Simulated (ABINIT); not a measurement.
# LiO (Pm-3m) in ABINIT: reference runs, part 2 of 2

ABINIT 10.8.3 (patched build). Earlier steps stand in the parts before.

### Step 3. Single point, PBE (atoms moved at random, drawn with an rms of 0.05 Å)

run.abi

```
# Pseudopotentials
pp_dirpath "./"
pseudos "O.GGA_PBE-JTH.xml, Li.GGA_PBE-JTH.xml"

# Structure
acell 2.538121 2.538121 2.538121 Angstrom
rprim
     1.0000000000     0.0000000000     0.0000000000
     0.0000000000     1.0000000000     0.0000000000
     0.0000000000     0.0000000000     1.0000000000
ntypat 2
znucl 8 3
natom 2
typat 1 2
xcart
    -0.0139165174     0.0230410624    -0.0007411313
     1.2200595360     1.2522023003     1.2749362501 Angstrom
chkprim 0
chksymtnons 0
tolsym 1.0e-6

# Plane-wave basis
ecut 23.0
pawecutdg 45.0
pawxcdev 0

# k points
kptopt 1
ngkpt 10 10 10
nshiftk 1
shiftk 0.0 0.0 0.0

# Exchange and correlation
ixc 11

# Bands and occupations
nband 9
occopt 3
tsmear 0.05 eV

# SCF cycle
nstep 100
tolvrs 1.0e-9

# Output
iomode 3
prtwf 0
prtden 0
prteig 0
prtebands 0
enunit 2
```

Potentials or basis: JTH PAW PBE v2.0.

On the command line:

```sh
> abinit run.abi > log 2>&1
```

run.abo:

```text
.Version 10.8.3 of ABINIT
 Symmetries : space group P1 (#  1); Bravais aP (primitive triclinic)
================================================================================
 Values of the parameters that define the memory need of the present run
     intxc =       0    ionmov =       0      iscf =      17    lmnmax =       9
     lnmax =       5     mgfft =      24  mpssoang =       2    mqgrid =    3001
     natom =       2  nloc_mem =       2    nspden =       1   nspinor =       1
    nsppol =       1      nsym =       1    n1xccc =       1    ntypat =       2
    occopt =       3   xclevel =       2
       mpw =         590          nfft =       13824          nkpt =         504
 PAW method is used; the additional fine FFT grid is defined by:
   mgfftf=        30    nfftf =     27000
================================================================================
================================================================================

--------------------------------------------------------------------------------
------------- Echo of variables that govern the present computation ------------
--------------------------------------------------------------------------------
 -outvars: echo values of preprocessed input variables --------
            acell      4.7963535644E+00  4.7963535644E+00  4.7963535644E+00 Bohr
              amu      1.59994000E+01  6.94100000E+00
          chkprim           0
      chksymtnons           0
             ecut      2.30000000E+01 Hartree
           enunit           2
                       outvar_i_n : Printing only first  50 k-points.
              ixc          11
                       outvar_i_n : Printing only first  50 k-points.
         kptrlatt       10    0    0      0   10    0      0    0   10
          kptrlen      4.79635356E+01
            natom           2
            nband           9
            ngfft          24      24      24
          ngfftdg          30      30      30
             nkpt         504
            nstep         100
             nsym           1
           ntypat           2
                       prtocc : prtvol=0, do not print more k-points.
           occopt           3
        pawecutdg      4.50000000E+01 Hartree
         pawxcdev           0
           prtden           0
        prtebands           0
           prteig           0
            prtwf           0
          spgroup           1
           tolsym      1.00000000E-06
           tolvrs      1.00000000E-09
           tsmear      1.83746611E-03 Hartree
            typat      1  2
           useylm           1
                       outvars : Printing only first  50 k-points.
           xangst     -1.3916517400E-02  2.3041062400E-02 -7.4113130000E-04
                       1.2200595360E+00  1.2522023003E+00  1.2749362501E+00
            xcart     -2.6298406512E-02  4.3541297586E-02 -1.4005351803E-03
                       2.3055783803E+00  2.3663194018E+00  2.4092803407E+00
             xred     -5.4829999831E-03  9.0779999850E-03 -2.9199998739E-04
                       4.8069400001E-01  4.9335799999E-01  5.0231499999E-01
            znucl        8.00000    3.00000

================================================================================

 chkinp: Checking input parameters for consistency.

================================================================================
== DATASET  1 ==================================================================

--- !DatasetInfo
iteration_state: {dtset: 1, }
dimensions: {natom: 2, nkpt: 504, mband: 9, nsppol: 1, nspinor: 1, nspden: 1, mpw: 590, }
cutoff_energies: {ecut:  23.0, pawecutdg:  45.0, }
electrons: {nelect:   9.00000000E+00, charge:   0.00000000E+00, occopt:   3.00000000E+00, tsmear:   1.83746611E-03, }
meta: {optdriver: 0, ionmov: 0, optcell: 0, iscf: 17, paral_kgb: 0, }
...

 Exchange-correlation functional for the present dataset will be:
[... 93 lines left out ...]
- [  4.8069E-01,   4.9336E-01,   5.0231E-01, Li]
cartesian_forces: # hartree/bohr
- [ -8.76815839E-04,  -8.60385687E-04,   1.56565938E-04, ]
- [  8.76815839E-04,   8.60385687E-04,  -1.56565938E-04, ]
force_length_stats: {min:   1.23837896E-03, max:   1.23837896E-03, mean:   1.23837896E-03, }
...

 Integrated electronic density in atomic spheres:
 ------------------------------------------------
 Atom  Sphere_radius  Integrated_density
    1        1.41465          4.39124780
    2        1.60265          2.08268854

================================================================================

 ----iterations are completed or convergence reached----

 Mean square residual over all n,k,spin=   59.583E-08; max=  86.554E-05
 reduced coordinates (array xred) for    2 atoms
      -0.005482999983      0.009077999985     -0.000291999987
       0.480694000010      0.493357999993      0.502314999994
 rms dE/dt=  3.4396E-03; max dE/dt=  4.4716E-03; dE/dt below (all hartree)
    1       0.004471616650      0.003750255683     -0.000734024295
    2      -0.003939420903     -0.004503172230      0.000767866896

 cartesian coordinates (angstrom) at end:
    1     -0.01391651740000     0.02304106240000    -0.00074113130000
    2      1.22005953600000     1.25220230030000     1.27493625010000

 cartesian forces (hartree/bohr) at end:
    1     -0.00087681583935    -0.00086038568697     0.00015656593810
    2      0.00087681583935     0.00086038568697    -0.00015656593810
 frms,max,avg= 7.1497842E-04 8.7681584E-04  -5.548E-05  7.849E-05 -3.528E-06 h/b

 cartesian forces (eV/Angstrom) at end:
    1     -0.04508768328595    -0.04424281088124     0.00805094423888
    2      0.04508768328595     0.04424281088124    -0.00805094423888
 frms,max,avg= 3.6765669E-02 4.5087683E-02  -2.853E-03  4.036E-03 -1.814E-04 e/A
 length scales=  4.796353564415  4.796353564415  4.796353564415 bohr
              =  2.538121000000  2.538121000000  2.538121000000 angstroms
 Fermi (or HOMO) energy (hartree) =   0.03661   Average Vxc (hartree)=  -0.37197
 Eigenvalues (hartree) for nkpt= 504  k points:
 kpt#   1, nband=  9, wtk=  0.00100, kpt=  0.0000  0.0000  0.0000 (reduced coord)
  -1.55493   -0.61016    0.02965    0.02971    0.02976    0.35379    0.66731    0.66813
   0.79749
      occupation numbers for kpt#   1
   2.00000    2.00000    1.95555    1.95415    1.95300    0.00000    0.00000    0.00000
   0.00000
 prteigrs : prtvol=0 or 1, do not print more k-points.

 Fermi (or HOMO) energy (eV) =   0.99616   Average Vxc (eV)= -10.12169
 Eigenvalues (   eV  ) for nkpt= 504  k points:
 kpt#   1, nband=  9, wtk=  0.00100, kpt=  0.0000  0.0000  0.0000 (reduced coord)
 -42.31176  -16.60334    0.80695    0.80855    0.80981    9.62715   18.15836   18.18078
  21.70092
 prteigrs : prtvol=0 or 1, do not print more k-points.

--- !EnergyTerms
iteration_state     : {dtset: 1, }
comment             : Components of total free energy in Hartree
kinetic             :  9.02640573016714E+00
hartree             :  4.57171882127454E+00
xc                  : -3.57161327962952E+00
Ewald energy        : -1.63159904806756E+01
psp_core            :  8.41354731880335E-01
local_psp           : -1.52991576387660E+01
PAW spherical_terms : -2.91584533610302E+00
internal            : -2.36631274518521E+01
'-kT*entropy'       : -5.24805930709936E-04
total_energy        : -2.36636522577828E+01
total_energy_eV     : -6.43920781577107E+02
...

--- !EnergyTermsDC
iteration_state     : {dtset: 1, }
comment             : '"Double-counting" decomposition of free energy'
band_energy         : -4.42525235200761E+00
Ewald energy        : -1.63159904806756E+01
psp_core            :  8.41354731880335E-01
xc_dc               : -3.51442900034104E+00
PAW spherical_terms : -2.48810919258422E-01
internal            : -2.36631280204023E+01
'-kT*entropy'       : -5.24805930709936E-04
total_energy_dc     : -2.36636528263330E+01
total_energy_dc_eV  : -6.43920797048148E+02
...

--- !EnergyTermsWithPAWCore
iteration_state     : {dtset: 1, }
comment             : 'Components of total free energy, including PAW core contributions'
Total energy        : -8.27757571058635E+01
Total energy DC     : -8.27757576744137E+01
Total energy (eV)   : -2.25244309841116E+03
Total energy DC (eV): -2.25244311388220E+03
...

 Cartesian components of stress tensor (hartree/bohr^3)
  sigma(1 1)=  1.55376838E-04  sigma(3 2)=  6.36434417E-07
  sigma(2 2)=  1.56178920E-04  sigma(3 1)=  5.54785108E-07
  sigma(3 3)=  1.53644755E-04  sigma(2 1)= -3.15178365E-06

-Cartesian components of stress tensor (GPa)         [Pressure= -4.5622E+00 GPa]
- sigma(1 1)=  4.57134440E+00  sigma(3 2)=  1.87245470E-02
- sigma(2 2)=  4.59494248E+00  sigma(3 1)=  1.63223414E-02
- sigma(3 3)=  4.52038477E+00  sigma(2 1)= -9.27286765E-02

== END DATASET(S) ==============================================================
================================================================================

 -outvars: echo values of variables after computation  --------
            acell      4.7963535644E+00  4.7963535644E+00  4.7963535644E+00 Bohr
           etotal     -2.3663652826E+01
            fcart     -8.7681583935E-04 -8.6038568697E-04  1.5656593810E-04
                       8.7681583935E-04  8.6038568697E-04 -1.5656593810E-04
           strten      1.5537683787E-04  1.5617892032E-04  1.5364475528E-04
                       6.3643441652E-07  5.5478510823E-07 -3.1517836531E-06
           xangst     -1.3916517400E-02  2.3041062400E-02 -7.4113130000E-04
                       1.2200595360E+00  1.2522023003E+00  1.2749362501E+00
             xred     -5.4829999831E-03  9.0779999850E-03 -2.9199998739E-04
                       4.8069400001E-01  4.9335799999E-01  5.0231499999E-01
 Calculation completed.
```

Hardware: 1 thread of Intel Xeon 6975P-C (Granite Rapids), shared host.

Results:

```yaml
Free_energy: -643.9208 eV
Pressure: -4.6 GPa
Largest_force: 0.064 eV/Å
Band_gap_on_the_k_mesh: none (metal or under the smearing width)
Valence_electrons_inside_the_program's_atomic_spheres: O 4.39; Li 2.08
```

Forces in eV/Å, atoms in the order of the input:
```
O   -0.045 -0.044  0.008
Li   0.045  0.044 -0.008
```

Levels at points of the mesh, in eV from the Fermi level:
```csv
k point,band 2,band 3,band 4,band 5,band 6,band 7
"(0.00, 0.00, 0.00)",-17.60,-0.19,-0.19,-0.19,8.63,17.16
"(0.50, 0.00, 0.00)",-16.77,-4.20,0.39,0.39,9.50,14.68
"(0.00, 0.50, 0.00)",-16.77,-4.20,0.39,0.39,9.50,14.69
"(0.50, 0.50, 0.00)",-15.77,-3.66,-3.66,0.78,11.85,13.94
"(0.00, 0.00, 0.50)",-16.77,-4.20,0.39,0.39,9.51,14.67
"(0.50, 0.00, 0.50)",-15.77,-3.66,-3.66,0.78,11.91,13.95
"(0.00, 0.50, 0.50)",-15.77,-3.66,-3.66,0.78,11.89,13.95
"(0.50, 0.50, 0.50)",-14.97,-2.30,-2.30,-2.30,9.72,9.73
```

Caveat: an odd number of electrons without spin polarisation forces a metal; a magnetic or distorted state may lie lower.
